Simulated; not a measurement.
## Ti₃Zn₂O₈: ⁴⁹Ti nuclear quadrupole resonance

Cell: a computed structure from the Materials Project (it need not be an observed phase).

Space group C2/m (No. 12); a = 10.4981, b = 5.9912, c = 5.0170 Å, β = 112.45°.

| site | Wyckoff | site symmetry | x | y | z |
| --- | --- | --- | --- | --- | --- |
| Ti1 | 2c | 2/m | 0.0000 | 0.0000 | 0.5000 |
| Ti2 | 4g | 2 | 0.5000 | 0.2330 | 0.0000 |
| Zn | 4i | m | 0.7150 | 0.0000 | 0.6519 |
| O6 | 4i | m | 0.3947 | 0.0000 | 0.0733 |
| O8 | 4i | m | 0.8923 | 0.0000 | 0.0785 |
| O10 | 8j | 1 | 0.6140 | 0.7270 | 0.4100 |

One atom of each set is listed; the run and its k-mesh use a cell of 13 atoms with edges of 6.04, 6.04, 5.02 Å.

All values are calculated (DFT, PBE, plane waves and PAW, scalar-relativistic, 420 eV cutoff, Γ-centred 5×5×5 k-points, Fermi–Dirac smearing 0.02 eV), not measured.

⁴⁹Ti: I = 7/2, Q = 247.0 mb (year-2017 value). Static lattice, zero field.

Sites with a gradient: Ti1 (1 atom; 6 O at 1.97–1.98 Å); Ti2 (2 atoms; 6 O at 1.90–2.08 Å).

Q: The simulated spectrum has lines at 1.36, 1.87, 1.98, 2.02, 2.07, 3.27, 4.08 MHz. Sort them into the sets that belong together, and say which site each set most likely comes from.

A: For I = 7/2 and η = 0 the lines are |C_Q|/14 times 1, 2 and 3; η shifts the lowest up most. At large η the states mix, and weaker lines appear at sums of the main ones; lines under 5 % of the strongest are left out. Ti1: 1.36, 1.87, 1.98 MHz (|C_Q| = 10.2 MHz, η = 0.94). Ti2: 2.02, 2.07, 3.27, 4.08 MHz (|C_Q| = 15.8 MHz, η = 0.56).

The sites follow from the calculation. Like point charges on the first shell alone (each adding as 1/d³) would put Ti1 above Ti2: the covalent part of each bond and the atoms beyond the first shell count as well.

The run took 36 s of wall time (36 s of CPU time) and 0.63 GiB at its peak, on 1 thread of Arm Neoverse V1 (aarch64; 8 cores open to the job, memory cap 2.5 GiB, no GPU), a shared host with a load of 0.3 a core.
